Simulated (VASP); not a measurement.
# GaP (P6_3mc) in VASP: settings compared, part 2 of 2

VASP 6.6.1. The steps go on from the part before.

### Step 5. Relaxation of cell and atoms, PW91

Input file INCAR:

```
ALGO = Normal ; EDIFF = 1E-6
EDIFFG = -0.01 ; ENCUT = 600
GGA = 91 ; IBRION = 2
ISIF = 3 ; ISMEAR = -1
LASPH = T ; LCHARG = F
LREAL = F ; LWAVE = F
NELM = 80 ; NSW = 40
PREC = Accurate ; SIGMA = 0.05
```

Input file KPOINTS:

```
k-points
0
Gamma
  8 8 4
```

Input file POSCAR:

```
GaP
1.0
    3.8417188846      0.0000000000      0.0000000000
   -1.9208594423      3.3270261483      0.0000000000
    0.0000000000      0.0000000000      6.3329327300
Ga P
2 2
Direct
    0.3333333333      0.6666666667      0.0000544900
    0.6666666667      0.3333333333      0.5000544900
    0.3333333333      0.6666666667      0.3739455100
    0.6666666667      0.3333333333      0.8739455100
```

Potentials or basis: VASP PAW PBE potentials, release 64 (Ga_d, P).

The run is started by

```
$ cat potpaw_PBE.64/Ga_d/POTCAR potpaw_PBE.64/P/POTCAR > POTCAR
$ mpirun -np 1 vasp_std > vasp.out
```

OUTCAR:

```text
EDIFF = 1E-6
   EDIFFG = -0.01
   ENCUT = 600
   GGA = 91
   IBRION = 2
   ISIF = 3
   ISMEAR = -1
   LASPH = T
   LREAL = F
   NELM = 80
   NSW = 40
   PREC = Accurate

 ion  position               nearest neighbor table
   1  0.333  0.667  0.000-   4 2.36   4 2.36   4 2.36   3 2.37
   2  0.667  0.333  0.500-   3 2.36   3 2.36   3 2.36   4 2.37
   3  0.333  0.667  0.374-   2 2.36   2 2.36   2 2.36   1 2.37
   4  0.667  0.333  0.874-   1 2.36   1 2.36   1 2.36   2 2.37

  LATTYP: Found a hexagonal cell.
 ALAT       =     3.8417188846
 C/A-ratio  =     1.6484633364

  Lattice vectors:

 A1 = (   3.8417188846,   0.0000000000,   0.0000000000)
 A2 = (  -1.9208594423,   3.3270261483,   0.0000000000)
 A3 = (   0.0000000000,   0.0000000000,   6.3329327300)

Analysis of symmetry for initial positions (statically):
=====================================================================
 Subroutine PRICEL returns:
 Original cell was already a primitive cell.

 Routine SETGRP: Setting up the symmetry group for a
 hexagonal supercell.

 Subroutine GETGRP returns: Found 12 space group operations
 (whereof  6 operations were pure point group operations)
 out of a pool of 24 trial point group operations.

The static configuration has the point symmetry C_3v.
 The point group associated with its full space group is C_6v.

Analysis of symmetry for dynamics (positions and initial velocities):
=====================================================================
 Subroutine PRICEL returns:
 Original cell was already a primitive cell.

 Routine SETGRP: Setting up the symmetry group for a
 hexagonal supercell.

 Subroutine GETGRP returns: Found 12 space group operations
 (whereof  6 operations were pure point group operations)
 out of a pool of 24 trial point group operations.

The dynamic configuration has the point symmetry C_3v.
 The point group associated with its full space group is C_6v.

 Subroutine INISYM returns: Found 12 space group operations
 (whereof  6 operations are pure point group operations),
 and found     1 'primitive' translations

----------------------------------------------------------------------------------------

                                     Primitive cell

  volume of cell :      80.9444

  direct lattice vectors                    reciprocal lattice vectors
     3.841718885  0.000000000  0.000000000     0.260300150  0.150284361  0.000000000
    -1.920859442  3.327026148  0.000000000     0.000000000  0.300568723  0.000000000
     0.000000000  0.000000000  6.332932730     0.000000000  0.000000000  0.157904725

  length of vectors
     3.841718885  3.841718885  6.332932730     0.300568723  0.300568723  0.157904725

  position of ions in fractional coordinates (direct lattice)
     0.333333333  0.666666667  0.000054490
     0.666666667  0.333333333  0.500054490
     0.333333333  0.666666667  0.373945510
     0.666666667  0.333333333  0.873945510

  ion indices of the primitive-cell ions
   primitive index   ion index
                 1           1
                 2           2
                 3           3
                 4           4

----------------------------------------------------------------------------------------

 KPOINTS: k-points

Automatic generation of k-mesh.
 Grid dimensions read from file:
 generate k-points for:    8    8    4

 Generating k-lattice:

  Cartesian coordinates                     Fractional coordinates (reciprocal lattice)
     0.032537519  0.018785545  0.000000000     0.125000000 -0.000000000  0.000000000
     0.000000000  0.037571090  0.000000000     0.000000000  0.125000000  0.000000000
     0.000000000  0.000000000  0.039476181     0.000000000  0.000000000  0.250000000

  Length of vectors
     0.037571090  0.037571090  0.039476181

  Shift w.r.t. Gamma in fractional coordinates (k-lattice)
     0.000000000  0.000000000  0.000000000

 Subroutine IBZKPT returns following result:
 ===========================================

 Found     30 irreducible k-points:

 Following reciprocal coordinates:
            Coordinates               Weight
  0.000000  0.000000  0.000000      1.000000
  0.125000  0.000000  0.000000      6.000000
  0.250000  0.000000  0.000000      6.000000
  0.375000  0.000000  0.000000      6.000000
  0.500000  0.000000  0.000000      3.000000
  0.125000  0.125000  0.000000      6.000000
[... 22 lines left out ...]
  0.250000  0.250000  0.500000      6.000000
  0.375000  0.250000  0.500000      6.000000
   k-points           NKPTS =     30   k-points in BZ     NKDIM =     30   number of bands    NBANDS=     22
   number of dos      NEDOS =    301   number of ions     NIONS =      4
   total plane-waves  NPLWV =  55296
   dimension x,y,z NGX =    32 NGY =   32 NGZ =   54
   dimension x,y,z NGXF=    64 NGYF=   64 NGZF=  108
   ions per type =               2   2
   NGX,Y,Z   is equivalent  to a cutoff of  13.85, 13.85, 14.18 a.u.
   NGXF,Y,Z  is equivalent  to a cutoff of  27.70, 27.70, 28.35 a.u.
 SYSTEM =  unknown system
   PREC   = accura    normal or accurate (medium, high low for compatibility)
   ISTART =      0    job   : 0-new  1-cont  2-samecut
   ICHARG =      2    charge: 1-file 2-atom 10-const
   ISPIN  =      1    spin polarized calculation?
   LNONCOLLINEAR =      F non collinear calculations
   LSORBIT =      F    spin-orbit coupling
   LASPH  =      T    aspherical Exc in radial PAW
   ENCUT  =  600.0 eV  44.10 Ry    6.64 a.u.   7.67  7.67 12.65*2*pi/ulx,y,z
   NELM   =     80;   NELMIN=  2; NELMDL= -5     # of ELM steps
   EDIFF  = 0.1E-05   stopping-criterion for ELM
   LREAL  =      F    real-space projection
   EDIFFG = -.1E-01   stopping-criterion for IOM
   NSW    =     40    number of steps for IOM
   IBRION =      2    ionic relax: 0-MD 1-quasi-New 2-CG
   NFREE  =      1    steps in history (QN), initial steepest desc. (CG)
   ISIF   =      3    stress and relaxation
   ISYM   =      2    0-nonsym 1-usesym 2-fastsym
   POTIM  = 0.5000    time-step for ionic-motion
   TEBEG  =    0.0;   TEEND  =   0.0 temperature during run
   PSTRESS=    0.0 pullay stress
   NELECT =      36.0000    total number of electrons
   NUPDOWN=      -1.0000    fix difference up-down
   EMIN   =  10.00;   EMAX   =-10.00  energy-range for DOS
   EFERMI =   0.00;   METHOD = LEGACY
   ISMEAR =    -1;   SIGMA  =   0.05  broadening in eV -4-tet -1-fermi 0-gaus
   EFERMI_NEDOS =   21; number of points for ismear=-14 and -15
   IALGO  =     38    algorithm
   IMIX   =      4    mixing-type and parameters
     AMIX     =   0.40;   BMIX     =  1.00
     AMIX_MAG =   1.60;   BMIX_MAG =  1.00
  volume/ion in A,a.u.               =      20.24       136.56
  Fermi-wavevector in a.u.,A,eV,Ry     =   1.249626  2.361451 21.246389  1.561566
  Thomas-Fermi vector in A             =   2.383658
   LORBIT       =      0    0 simple, 1 ext, 2 COOP (PROOUT), +10 PAW based schemes
   GGA     = 91    functional components
   LHFCALC =     F    Hartree Fock is set to
   AEXX    =    0.0000 exact exchange contribution
   IVDW    =     0    specifies the selected vdW correction
   LEPSILON=     F    determine dielectric tensor
   LRPA    =     F    only Hartree local field effects (RPA)
 conjugate gradient relaxation of ions
 non-spin polarized calculation
  energy-cutoff  :      600.00
  volume of cell :       80.94
 maximum number of plane-waves:      2743
 NGX is ok and might be reduce to    32
   NGX = 15   NGY = 15   NGZ = 25

--------------------------------------- Ionic step        1  -------------------------------------------

 number of electron      36.0000003 magnetization

 Free energy of the ion-electron system (eV)
  ---------------------------------------------------
  ext. energy  EPLUGINS =         0.00000000
  ---------------------------------------------------
  free energy    TOTEN  =       -18.28547176 eV

  energy without entropy =      -18.28547173  energy(sigma->0) =      -18.28547174

------------------------ aborting loop because EDIFF is reached ----------------------------------------

  FORCE on cell =-STRESS in cart. coord.  units (eV):
  Direction    XX          YY          ZZ          XY          YZ          ZX
  --------------------------------------------------------------------------------------
  -------------------------------------------------------------------------------------
  Total        1.1817310      1.1817310      1.1769730      0.0000000      0.0000000      0.0000000
  in kB       23.3906638     23.3906638     23.2964861      0.0000000      0.0000000      0.0000000
  external PRESSURE =      23.3592713 kB  Pullay stress =       0.0000000 kB
[... 61 lines left out ...]
  energy  without entropy=      -18.2997549468  energy(sigma->0) =      -18.29975498

--------------------------------------- Ionic step        3  -------------------------------------------

 number of electron      36.0000009 magnetization

 Free energy of the ion-electron system (eV)
  ---------------------------------------------------
  ext. energy  EPLUGINS =         0.00000000
  ---------------------------------------------------
  free energy    TOTEN  =       -18.30311362 eV

  energy without entropy =      -18.30311358  energy(sigma->0) =      -18.30311360

 E-fermi :   5.0611     XC(G=0):  -9.7406

 val. band max:        4.4008811751   @ k =   0.0000   0.0000   0.0000
 cond. band min:       5.6870351874   @ k =   0.0000   0.0000   0.0000
 fundamental gap:      1.2861540124
 Fermi energy:         5.0611386436

 k-point     1 :       0.0000    0.0000    0.0000
  band No.  band energies     occupation
      1     -10.3165      2.00000
      2     -10.2456      2.00000
      3     -10.2413      2.00000
      4     -10.2413      2.00000
      5     -10.2283      2.00000
      6     -10.2283      2.00000
[... 770 lines left out ...]
  FREE ENERGIE OF THE ION-ELECTRON SYSTEM (eV)
  ---------------------------------------------------
  free  energy   TOTEN  =       -18.3031136240 eV

  energy  without entropy=      -18.3031135790  energy(sigma->0) =      -18.30311360

 reached required accuracy - stopping structural energy minimisation
```

It took 2.1 min on 1 thread of Intel Xeon Platinum 8488C (Sapphire Rapids), shared host; peak memory 0.26 GiB.

What came out:

| Property | Result |
| --- | --- |
| Free energy | -18.3031 eV |
| Relaxed volume | 20.85 Å³/atom |
| Relaxed cell | a = 3.880 Å, b = 3.880 Å, c = 6.396 Å, α = 90.00°, β = 90.00°, γ = 120.00° |
| Space group after relaxing (to 0.05 Å) | P6_3mc (No. 186) |
| Energy gained by relaxing | 4.4 meV/atom |
| Ionic steps | 3 |
| Pressure after relaxing | 0.0 GPa |
| Largest force after relaxing | 0.009 eV/Å |
| Band gap on the k mesh | 1.29 eV, direct |

Forces in eV/Å, atoms in the order of the input:
```
Ga   0.000  0.000 -0.009
Ga   0.000  0.000 -0.009
P    0.000  0.000  0.009
P    0.000  0.000  0.009
```

The path:
```csv
step,energy change (eV),largest force (eV/Å),pressure (GPa),volume (Å³)
1,0.0000,0.0033,2.34,80.94
2,-0.0143,0.0140,-0.89,84.45
3,-0.0176,0.0087,-0.05,83.39
```

Final structure:
```yaml
crystal:
  lattice:
    - [3.88001, 0.00000, 0.00000]
    - [-1.94001, 3.36019, 0.00000]
    - [0.00000, 0.00000, 6.39580]
  atoms:
    - { symbol: Ga, position: [0.33333, 0.66667, 0.00007] }
    - { symbol: Ga, position: [0.66667, 0.33333, 0.50007] }
    - { symbol: P, position: [0.33333, 0.66667, 0.37393] }
    - { symbol: P, position: [0.66667, 0.33333, 0.87393] }
```

Caveat: the PAW data sets were made with another functional, which shifts forces and pressure a little.

### Step 6. Single point, PBE

Input file INCAR:

```
PREC = Accurate
ENCUT = 520
EDIFF = 1E-7
ISMEAR = 0
SIGMA = 0.011
LREAL = False
LASPH = True
NELM = 60
ALGO = Normal
ISIF = 2
LWAVE = False
LCHARG = False
GGA = PE
NBANDS = 26
```

Input file KPOINTS:

```
regular mesh
0
Gamma
  8 8 4
```

POSCAR is that of step 5.

Potentials or basis: VASP PAW PBE potentials, release 64 (Ga_d, P).

The run is started by

```
$ cat potpaw_PBE.64/Ga_d/POTCAR potpaw_PBE.64/P/POTCAR > POTCAR
$ mpirun -np 1 vasp_std > vasp.out
```

It took 44 s on 1 thread of Intel Xeon Platinum 8559C (Emerald Rapids), shared host; peak memory 0.21 GiB.

It converged, with:

* Free energy: -18.1975 eV
* Pressure: 2.5 GPa
* Band gap on the k mesh: 1.37 eV, direct

Forces in eV/Å, atoms in the order of the input:
```
Ga   0.000  0.000  0.002
Ga   0.000  0.000  0.002
P    0.000  0.000 -0.002
P    0.000  0.000 -0.002
```

Levels at points of the mesh, in eV from the valence-band top:
| k point | band 14 | band 15 | band 16 | band 17 | band 18 | band 19 | band 20 | band 21 | band 22 | band 23 |
| --- | --- | --- | --- | --- | --- | --- | --- | --- | --- | --- |
| (0.00, 0.00, 0.00) | -1.24 | -1.24 | -0.18 | 0.00 | 0.00 | 1.37 | 1.84 | 3.65 | 3.65 | 4.03 |
| (0.50, 0.00, 0.00) | -5.67 | -4.20 | -2.75 | -2.47 | -1.21 | 1.52 | 2.87 | 3.80 | 4.63 | 5.86 |
| (0.00, 0.00, 0.50) | -4.02 | -0.70 | -0.70 | -0.70 | -0.70 | 2.14 | 2.14 | 4.42 | 4.42 | 4.42 |
| (0.50, 0.00, 0.50) | -6.71 | -2.18 | -2.18 | -2.11 | -2.11 | 1.69 | 1.69 | 3.04 | 3.04 | 6.94 |

A k mesh can miss the band edges.

### Step 7. The runs side by side

```tsv
task	level	potentials or basis	cell	cutoff (eV)	smearing	gap on the mesh (eV)	pressure (GPa)	relaxed volume (Å³/atom)	largest force (eV/Å)
relaxation of cell and atoms	LDA	VASP PAW LDA potentials, release 64 (Ga_d, P)	relaxed	600	fermi-dirac 0.05 eV	1.29	0.0	19.61	0.01
relaxation of cell and atoms	PBEsol	VASP PAW PBE potentials, release 64 (Ga_d, P)	relaxed	600	fermi-dirac 0.05 eV	1.29	0.0	20.08	-
single point	PBE	VASP PAW PBE potentials, release 64 (Ga_d, P)	as given	520	gaussian 0.011 eV	1.37	2.5	-	-
relaxation of cell and atoms	PW91	VASP PAW PBE potentials, release 64 (Ga_d, P)	relaxed	600	fermi-dirac 0.05 eV	1.29	0.0	20.85	0.01
```

Alike in all rows: no spin polarisation; k mesh 8 × 8 × 4.

Caveats: the PAW data sets were made with another functional, which shifts forces and pressure a little (some runs).

Absolute energies hang on the potentials; compare differences alone.
